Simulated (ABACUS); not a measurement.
# MnSe (Fm-3m) in ABACUS: single point with PBE

Aim: the single point of MnSe with PBE.

Program: ABACUS 3.10.1. These are calculated values, not measurements. Logs are shortened: lines on timing, memory, paths and dates and some standing lists are left out, and cuts for length are marked.

### 1 The crystal as given

Symmetry: Fm-3m, No. 225, cubic system. Conventional cell: a = 5.469 Å, b = 5.469 Å, c = 5.469 Å, α = 90.00°, β = 90.00°, γ = 90.00°. Se (site symmetry m-3m) has 6 Mn at 2.73 Å as nearest neighbours. Around Mn (site symmetry m-3m) lie 6 Se at 2.73 Å.

The cell is a database's computed one.

### 2 Single point, PBE, collinear spin, ferromagnetic start

The input, INPUT:

```
INPUT_PARAMETERS
suffix              MnSe
calculation         scf
basis_type          pw
pseudo_dir          ./
symmetry            1
dft_functional      pbe
ecutwfc             40
pseudo_rcut         10
nspin               2
nbands              23
ks_solver           dav
smearing_method     fd
smearing_sigma      0.00367493
scf_thr             1e-08
scf_nmax            100
mixing_type         broyden
mixing_beta         0.4
cal_force           1
cal_stress          1
ecutrho             320
out_chg             1
out_pot             2
out_elf             0
kpar                4
```

The input, STRU:

```
ATOMIC_SPECIES
Se 78.9710 se_pbe_v1.uspp.F.UPF
Mn 54.9380 mn_pbe_v1.5.uspp.F.UPF

LATTICE_CONSTANT
7.3073296697

LATTICE_VECTORS
0.0000000000 0.7071067812 0.7071067812
0.7071067812 0.0000000000 0.7071067812
0.7071067812 0.7071067812 0.0000000000

ATOMIC_POSITIONS
Cartesian

Se
0.0
1
0.7071067812 0.7071067812 0.7071067812 1 1 1 mag 0

Mn
0.0
1
0.0000000000 0.0000000000 0.0000000000 1 1 1 mag 4
```

The input, KPT:

```
K_POINTS
0
Gamma
6 6 6 0 0 0
```

Potentials or basis: GBRV ultrasoft 1.5 PBE, plane waves.

Launch:

```bash
$ OMP_NUM_THREADS=1 mpirun -np 4 abacus > log
```

running log:

```text
ABACUS v3.10.1

               Atomic-orbital Based Ab-initio Computation at UStc

 ------------------------------------------------------------------------------------

 READING GENERAL INFORMATION
                           global_out_dir = OUT.MnSe/
                           global_in_card = INPUT
                               pseudo_dir = ./
                              orbital_dir =
                                    DSIZE = 4
                                    GSIZE = 1

 READING UNITCELL INFORMATION
                                    ntype = 2
                  lattice constant (Bohr) = 7.30733
              lattice constant (Angstrom) = 3.86687

 READING ATOM TYPE 1
                               atom label = Se
                      L=0, number of zeta = 1
                      L=1, number of zeta = 1
                      L=2, number of zeta = 1
             number of atom for this type = 1
               magnetization of element 1 = 0

 READING ATOM TYPE 2
                               atom label = Mn
                      L=0, number of zeta = 1
                      L=1, number of zeta = 1
                      L=2, number of zeta = 1
             number of atom for this type = 1
               magnetization of element 2 = 4

                        TOTAL ATOM NUMBER = 2
CARTESIAN COORDINATES ( UNIT =       7.307329669700 Bohr ).
    atom                   x                   y                   z     mag                  vx                  vy                  vz
tauc_Se1            0.7071067812        0.7071067812        0.7071067812  0.0000        0.0000000000        0.0000000000        0.0000000000
tauc_Mn1            0.0000000000        0.0000000000        0.0000000000  4.0000        0.0000000000        0.0000000000        0.0000000000

                          Volume (Bohr^3) = 275.906
                             Volume (A^3) = 40.885

 Lattice vectors: (Cartesian coordinate: in unit of a_0)
                   +0           +0.707107           +0.707107
            +0.707107                  +0           +0.707107
            +0.707107           +0.707107                  +0
 Reciprocal vectors: (Cartesian coordinate: in unit of 2 pi/a_0)
            -0.707107           +0.707107           +0.707107
            +0.707107           -0.707107           +0.707107
            +0.707107           +0.707107           -0.707107
 The esolver type has been set to : ksdft_pw

                PAO radial cut off (Bohr) = 10

 Read in pseudopotential file is se_pbe_v1.uspp.F.UPF
                     pseudopotential type = US
          exchange-correlation functional = PBE
                 nonlocal core correction = 1
                        valence electrons = 6
                                     lmax = 2
                           number of zeta = 2
                     number of projectors = 6
                           L of projector = 0
[... 5 lines left out ...]
                PAO radial cut off (Bohr) = 10

 Read in pseudopotential file is mn_pbe_v1.5.uspp.F.UPF
                     pseudopotential type = US
          exchange-correlation functional = PBE
                 nonlocal core correction = 1
                        valence electrons = 15
                                     lmax = 2
                           number of zeta = 5
                     number of projectors = 6
                           L of projector = 0
                           L of projector = 0
                           L of projector = 1
                           L of projector = 1
                           L of projector = 2
                           L of projector = 2
     initial pseudo atomic orbital number = 17
 The readin total magnetization is 4

 SETUP THE ELECTRONS NUMBER
            electron number of element Se = 6
      total electron number of element Se = 6
            electron number of element Mn = 15
      total electron number of element Mn = 15
            AUTOSET number of electrons:  = 21
                           occupied bands = 11
                                   NBANDS = 23
                                   NLOCAL = 18

%%%%%%%%%%%%%%%%%%%%%%%%%%%%%%%%%%%%%%%%%%%%%%%%%%%%%%%%%%%%%%%%%%%%%%%%%%%%%%%%%%%%%%%%%%%%%%%%%%%%%%%%%%
 Warning: the number of valence electrons in pseudopotential > 7 for Mn: [Ar] 3d5 4s2
 Pseudopotentials with additional electrons can yield (more) accurate outcomes, but may be less efficient.
 If you're confident that your chosen pseudopotential is appropriate, you can safely ignore this warning.
%%%%%%%%%%%%%%%%%%%%%%%%%%%%%%%%%%%%%%%%%%%%%%%%%%%%%%%%%%%%%%%%%%%%%%%%%%%%%%%%%%%%%%%%%%%%%%%%%%%%%%%%%%

 SETUP THE PLANE WAVE BASIS
 energy cutoff for charge/potential (unit:Ry) = 160
            fft grid for charge/potential = [ 30, 30, 30 ]
                        fft grid division = [ 1, 1, 1 ]
        big fft grid for charge/potential = [ 45, 45, 45 ]
                                     nbxx = 91125
                                     nrxx = 27000

 SETUP PLANE WAVES FOR CHARGE/POTENTIAL
                    number of plane waves = 9409
                         number of sticks = 583

 PARALLEL PW FOR CHARGE/POTENTIAL
     PROC   COLUMNS(POT)             PW
        1            583           9409
 --------------- sum -------------------
        1            583           9409
                            number of |g| = 147
                                  max |g| = 216
                                  min |g| = 0

 energy cutoff for dense charge/potential (unit:Ry) = 320
      fft grid for dense charge/potential = [ 45, 45, 45 ]
                                     nrxx = 91125

 SETUP PLANE WAVES FOR dense CHARGE/POTENTIAL
                    number of plane waves = 26565
                         number of sticks = 1165

 PARALLEL PW FOR dense CHARGE/POTENTIAL
     PROC   COLUMNS(POT)             PW
        1           1165          26565
 --------------- sum -------------------
        1           1165          26565
                            number of |g| = 291
                                  max |g| = 432
                                  min |g| = 0

----------- Double Check Mixing Parameters Begin ------------
mixing_type: broyden
mixing_beta: 0.4
mixing_gg0: 1
mixing_gg0_min: 0.1
mixing_beta_mag: 1.6
mixing_gg0_mag: 0
mixing_ndim: 8
----------- Double Check Mixing Parameters End ------------

 LATTICE VECTORS: (CARTESIAN COORDINATE: IN UNIT OF A0)
                   +0           +0.707107           +0.707107
            +0.707107                  +0           +0.707107
            +0.707107           +0.707107                  +0
                       right hand lattice = 1
                                   NORM_A = 1
                                   NORM_B = 1
                                   NORM_C = 1
                           ALPHA (DEGREE) = 60
                           BETA  (DEGREE) = 60
                           GAMMA (DEGREE) = 60

 The lattice vectors have been changed (STRU_SIMPLE.cif)

(for optimal symmetric configuration:)
                             BRAVAIS TYPE = 3
                     BRAVAIS LATTICE NAME = 03. Cubic F (face-centered)
                                    ibrav = 3
                                    IBRAV = 3
                                  BRAVAIS = FACE CENTERED CUBIC
                       LATTICE CONSTANT A = 1.41421
Original cell was already a primitive cell.
                        ROTATION MATRICES = 48
              PURE POINT GROUP OPERATIONS = 48
                   SPACE GROUP OPERATIONS = 48
                              POINT GROUP = O_h
               POINT GROUP IN SPACE GROUP = O_h

 SETUP K-POINTS
                                    nspin = 2
                   Input type of k points = Monkhorst-Pack(Gamma)
                                   nkstot = 216
                       right hand lattice = 1
(for reciprocal lattice: )
                             BRAVAIS TYPE = 2
                     BRAVAIS LATTICE NAME = 02. Cubic I (body-centered)
                                    ibrav = 2
                       right hand lattice = 1
(for k-lattice: )
                             BRAVAIS TYPE = 2
                     BRAVAIS LATTICE NAME = 02. Cubic I (body-centered)
                                    ibrav = 2
                       right hand lattice = 1
                        ROTATION MATRICES = 48
                               nkstot_ibz = 16
K-POINTS REDUCTION ACCORDING TO SYMMETRY
     IBZ    DIRECT_X    DIRECT_Y    DIRECT_Z  WEIGHT  ibz2bz
       1  0.00000000  0.00000000  0.00000000  0.0046       0
       2  0.16666667  0.16666667  0.16666667  0.0370       1
       3  0.33333333  0.33333333  0.33333333  0.0370       2
       4  0.50000000  0.50000000  0.50000000  0.0185       3
       5  0.16666667  0.16666667  0.00000000  0.0278       7
       6  0.33333333  0.33333333  0.16666667  0.1111       8
[... 8 lines left out ...]
      15  0.50000000  0.33333333 -0.33333333  0.1111      52
      16  0.50000000  0.33333333 -0.16666667  0.0556      58

                               nkstot now = 16
[... K-POINTS DIRECT COORDINATES: 16 rows ...]

           k-point number in this process = 4
       minimum distributed K point number = 4
[... stars of the k points ...]
                             nks(nspin=2) = 8
                          nkstot(nspin=2) = 32

[... K-POINTS CARTESIAN COORDINATES: 8 rows ...]

[... K-POINTS DIRECT COORDINATES: 8 rows ...]

 SETUP PLANE WAVES FOR WAVE FUNCTIONS
     energy cutoff for wavefunc (unit:Ry) = 40
              fft grid for wave functions = [ 30, 30, 30 ]
                    number of plane waves = 1459
                         number of sticks = 163

 PARALLEL PW FOR WAVE FUNCTIONS
     PROC   COLUMNS(POT)             PW
        1            163           1459
 --------------- sum -------------------
        1            163           1459

 SETUP NONLOCAL PSEUDOPOTENTIALS IN PLANE WAVE BASIS
 Se non-local projectors:
 projector 1 L=0
 projector 2 L=0
 projector 3 L=1
 projector 4 L=1
 projector 5 L=2
 projector 6 L=2
 Mn non-local projectors:
 projector 1 L=0
 projector 2 L=0
 projector 3 L=1
 projector 4 L=1
 projector 5 L=2
 projector 6 L=2
      TOTAL NUMBER OF NONLOCAL PROJECTORS = 36

 Init Non-Local PseudoPotential table :
 Init Non-Local-Pseudopotential done.

                                     npwx = 1243

 Make real space PAO into reciprocal space.
       max mesh points in Pseudopotential = 699
     dq(describe PAO in reciprocal space) = 0.01
                                    max q = 763

 number of pseudo atomic orbitals for Se is 2
WARNING: norm of atomic wavefunction # 2 of atomic type Se is 0.999991, renormalized

 number of pseudo atomic orbitals for Mn is 5
WARNING: norm of atomic wavefunction # 3 of atomic type Mn is 0.999972, renormalized
WARNING: norm of atomic wavefunction # 5 of atomic type Mn is 0.998665, renormalized

 -------------------------------------------
 SELF-CONSISTENT
 -------------------------------------------
                                 init_chg = atomic

 PW ALGORITHM --------------- ION=   1  ELEC=   1--------------------------------

          total magnetism (Bohr mag/cell) = 4.55934
       absolute magnetism (Bohr mag/cell) = 4.55934
                        nelec for spin up = 12.7797
                      nelec for spin down = 8.22033
[... 161 lines left out ...]
 Density error is 1.51668787493e-09
                          Error Threshold = 1.2204950392e-10
----------------------------------------------------------
     Energy           Rydberg                 eV
----------------------------------------------------------
 E_KohnSham     -254.8611653889      -3467.5640482093
 E_KS(sigma->0) -254.8608667801      -3467.5599854282
 E_Harris       -254.8606617295      -3467.5571955721
 E_band         -23.1827754352       -315.4178413733
 E_one_elec     -141.4961922889      -1925.1544604326
 E_Hartree      77.8463327050        1059.1536931918
 E_xc           -56.4338447659       -767.8218488634
 E_Ewald        -134.7768638215      -1833.7333065427
 E_entropy(-TS) -0.0005972176        -0.0081255623
 E_descf        0.0000000000         0.0000000000
 E_exx          0.0000000000         0.0000000000
 E_Fermi        0.7016999961         9.5471182335
----------------------------------------------------------

 charge density convergence is achieved
 final etot is -3467.5640482 eV
 EFERMI = 9.5471182335 eV
The vacuum level is 5.8893938747 eV

 STATE ENERGY(eV) AND OCCUPATIONS    NSPIN == 2
SPIN UP :
 1/4 kpoint (Cartesian) = 0.0000 0.0000 0.0000 (1243 pws)
       1       -72.6391     0.00462963
       2       -41.3761     0.00462963
       3       -41.3761     0.00462963
       4       -41.3761     0.00462963
       5       -4.95865     0.00462963
       6        6.05556     0.00462963
[... 90 lines left out ...]
      22        24.6537        0.00000
      23        24.6537        0.00000

SPIN DOWN :
 1/4 kpoint (Cartesian) = 0.0000 0.0000 0.0000 (1243 pws)
       1       -67.8696     0.00462963
       2       -36.7111     0.00462963
       3       -36.7111     0.00462963
       4       -36.7111     0.00462963
       5       -4.75582     0.00462963
       6        8.16839     0.00462963
[... 40 lines left out ...]
      22        25.1163        0.00000
      23        25.1163        0.00000

[... levels at 2 further k points ...]

------------------------------------------------------------------------------------------
 TOTAL-FORCE (eV/Angstrom)
------------------------------------------------------------------------------------------
                       Se1         0.0000000000         0.0000000000         0.0000000000
                       Mn1         0.0000000000         0.0000000000         0.0000000000
------------------------------------------------------------------------------------------

----------------------------------------------------------------
 TOTAL-STRESS (KBAR)
----------------------------------------------------------------
       -27.1263189871         0.0000000000        -0.0000000000
        -0.0000000000       -27.1263189871        -0.0000000000
        -0.0000000000         0.0000000000       -27.1263189871
----------------------------------------------------------------
 TOTAL-PRESSURE: -27.126319 KBAR

 --------------------------------------------
 !FINAL_ETOT_IS -3467.5640482093263017 eV
 --------------------------------------------
```

Run time: 24 s. Hardware: 4 MPI ranks of Intel Xeon Platinum 8488C (Sapphire Rapids), shared host; peak memory 0.68 GiB.

Results:

| Item | Value |
| --- | --- |
| Free energy | -3467.5640 eV |
| Pressure | -2.7 GPa |
| Band gap on the k mesh | none (metal or under the smearing width) |
| Net moment | 4.67 μB per cell |
| Absolute moment | 4.67 μB per cell |

Levels at points of the mesh, in eV from the Fermi level:
Spin up:
| k point | band 9 | band 10 | band 11 | band 12 | band 13 | band 14 |
| --- | --- | --- | --- | --- | --- | --- |
| (0.00, 0.00, 0.00) | -3.41 | -3.41 | -1.54 | -1.54 | -1.54 | 0.87 |
| (0.50, 0.50, 0.50) | -3.10 | -3.10 | -2.78 | 0.28 | 0.28 | 2.42 |
| (0.50, 0.50, 0.00) | -3.24 | -3.22 | -2.99 | -2.99 | -2.62 | 0.14 |
Spin down:
```
           k point  band 4  band 5  band 6  band 7  band 8  band 9  band 10  band 11  band 12  band 13
(0.00, 0.00, 0.00)  -46.26  -14.30   -1.38   -1.38   -1.38    0.24     0.24     0.24     0.28     0.28
(0.50, 0.50, 0.50)  -46.26  -13.24   -6.13   -3.05   -3.05    1.02     1.02     1.17     2.90     2.90
(0.50, 0.50, 0.00)  -46.26  -13.08   -5.33   -2.98   -2.98   -0.71     0.64     1.24     1.24     1.24
```

Caveat: a cell with one magnetic atom can't hold antiferromagnetic order, which such compounds often take; semilocal functionals often make such compounds metallic where correlation or magnetic order opens a gap, which also shifts bond lengths.
